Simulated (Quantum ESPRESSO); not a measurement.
AlAs:

```
As Al
1.0
     0.00000    2.83040    2.83040
     2.83040    0.00000    2.83040
     2.83040    2.83040    0.00000
As Al
1 1
Cartesian
  4.2456 4.2456 4.2456
  0.0000 0.0000 0.0000
```

```yaml
Program: Quantum ESPRESSO 7.5
Task: phonons
Functional: PBEsol
Potentials_or_basis: PseudoDojo 0.4.1 SR PBEsol standard
Cutoff: 1143 eV
Density_cutoff: 4572 eV
k_mesh: 6 × 6 × 6, shifted
Occupations: fermi-dirac, width 0.05 eV
Spin: no spin polarisation
Mixing_beta: 0.5
Most_SCF_iterations: 120
SCF_threshold: 4e-10 Ry
```

The first run showed a gap, so the response started from a second, tighter run with fixed occupations.

**Question.** Which optical modes does the crystal have at the zone centre, and which show in infrared and Raman spectra?

**Answer.** The optical modes are T2. Infrared active: T2. Raman active: T2.

Optical modes at Γ, degenerate ones joined, polar ones without the macroscopic field:
```
cm⁻¹  components  symmetry     active in  IR intensity, summed ((D/Å)²/amu)
 357           3        T2  IR and Raman                              15.76
```

Zone-centre frequencies without and with the macroscopic field along z (cm⁻¹):
|  | optical modes in rising order |
| --- | --- |
| without | 357 357 357 |
| with the field | 357 357 392 |

Born effective charge tensors (e):
atom 1, As
```
-2.13  0.00  0.00
 0.00 -2.13  0.00
 0.00  0.00 -2.13
```
atom 2, Al
```
2.12 0.00 0.00
0.00 2.12 0.00
0.00 0.00 2.12
```

The PBEsol phonon run behind this needed 15 min on one thread of Intel Xeon Platinum 8259CL (Skylake/Cascade Lake). The host was shared with other jobs.
